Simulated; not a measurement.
**Be2BH3O5 — ¹⁷O NMR of the central transition**

Cell: a Materials Project structure (computed, not necessarily an observed phase), taken as it stands.

```cif
data_Be2BH3O5
_symmetry_space_group_name_H-M 'Cc'
_symmetry_Int_Tables_number 9
_cell_length_a 7.7457
_cell_length_b 4.4278
_cell_length_c 10.8068
_cell_angle_alpha 90.000
_cell_angle_beta 92.028
_cell_angle_gamma 90.000
loop_
_atom_site_label
_atom_site_type_symbol
_atom_site_symmetry_multiplicity
_atom_site_Wyckoff_symbol
_atom_site_fract_x
_atom_site_fract_y
_atom_site_fract_z
Be1 Be 4 a 0.6701 0.0011 0.8052
Be3 Be 4 a 0.3302 0.9996 0.7013
B B 4 a 0.5001 0.5002 0.7510
H7 H 4 a 0.5672 0.0006 0.9898
H9 H 4 a 0.2665 0.8077 0.5079
H10 H 4 a 0.2660 0.1906 0.5077
O13 O 4 a 0.6828 0.0042 0.9554
O15 O 4 a 0.1542 0.1540 0.7512
O16 O 4 a 0.4995 0.1885 0.7507
O17 O 4 a 0.3457 0.6543 0.7508
O21 O 4 a 0.3220 0.9987 0.5467
```

One atom of each set is listed; the run and its k-mesh use a cell of 22 atoms with edges of 4.46, 4.46, 10.81 Å.

Computed with an electronic-structure code: DFT, r2SCAN, plane waves and PAW, scalar-relativistic, 500 eV cutoff, Γ-centred 6×6×3 k-points, Fermi–Dirac smearing 0.02 eV.

¹⁷O has I = 5/2 and Q = -25.58 mb (Pyykkö 2018); at 18.8 T its Larmor frequency is ν₀ = 108.6 MHz. Only the quadrupole interaction is simulated: positions count from each site's isotropic chemical shift, and J coupling is left out, as are shift anisotropy and dipolar coupling, which fast spinning averages.

Problem. Give C_Q, η, the quadrupolar product P_Q = |C_Q|(1 + η²/3)^½, the second-order isotropic shift and the breadth of the pattern (fast magic-angle spinning) for each O site.

Solution. 

```json
{"site": "O13", "first shell": "1 H at 0.98 Å, 1 Be at 1.62 Å; also 2 H at 1.59–1.62 Å", "C_Q (MHz)": "-6.86", "η": "0.07", "P_Q (MHz)": "6.87", "δ_QIS (ppm)": "-24.0", "breadth (kHz)": "5.71"}
{"site": "O15", "first shell": "1 B at 1.37 Å, 2 Be at 1.63–1.65 Å", "C_Q (MHz)": "-3.88", "η": "0.69", "P_Q (MHz)": "4.17", "δ_QIS (ppm)": "-8.86", "breadth (kHz)": "2.21"}
{"site": "O16", "first shell": "1 B at 1.38 Å, 2 Be at 1.63–1.65 Å", "C_Q (MHz)": "-3.69", "η": "0.76", "P_Q (MHz)": "4.03", "δ_QIS (ppm)": "-8.27", "breadth (kHz)": "2.05"}
{"site": "O17", "first shell": "1 B at 1.38 Å, 2 Be at 1.62–1.65 Å", "C_Q (MHz)": "-3.83", "η": "0.77", "P_Q (MHz)": "4.19", "δ_QIS (ppm)": "-8.94", "breadth (kHz)": "2.21"}
{"site": "O21", "first shell": "2 H at 1.03–1.04 Å, 1 Be at 1.67 Å; also 1 H at 2.02 Å", "C_Q (MHz)": "6.61", "η": "0.75", "P_Q (MHz)": "7.20", "δ_QIS (ppm)": "-26.4", "breadth (kHz)": "6.55"}
```

δ_QIS = −(ν_Q²/30ν₀²)[I(I+1) − 3/4](1 + η²/3) × 10⁶ ppm with ν_Q = 3|C_Q|/[2I(2I−1)]; it falls as 1/B₀² in ppm, and the breadth as 1/B₀ in kHz.

At O13 V_zz points along the shorter of its two bonds, to H (within 4°). At O15 V_zz points along its shortest bond, to B (within 2°).

The largest force is 0.5 eV/Å, so the atoms aren't at the calculated equilibrium and relaxing them would move these values.

The run took 1.8 min of wall time (1.8 min of CPU time) and 0.92 GiB at its peak, on 1 thread of Arm Neoverse V2 (aarch64; 8 cores open to the job, memory cap 2.5 GiB, no GPU), a shared host with a load of 0.8 a core.
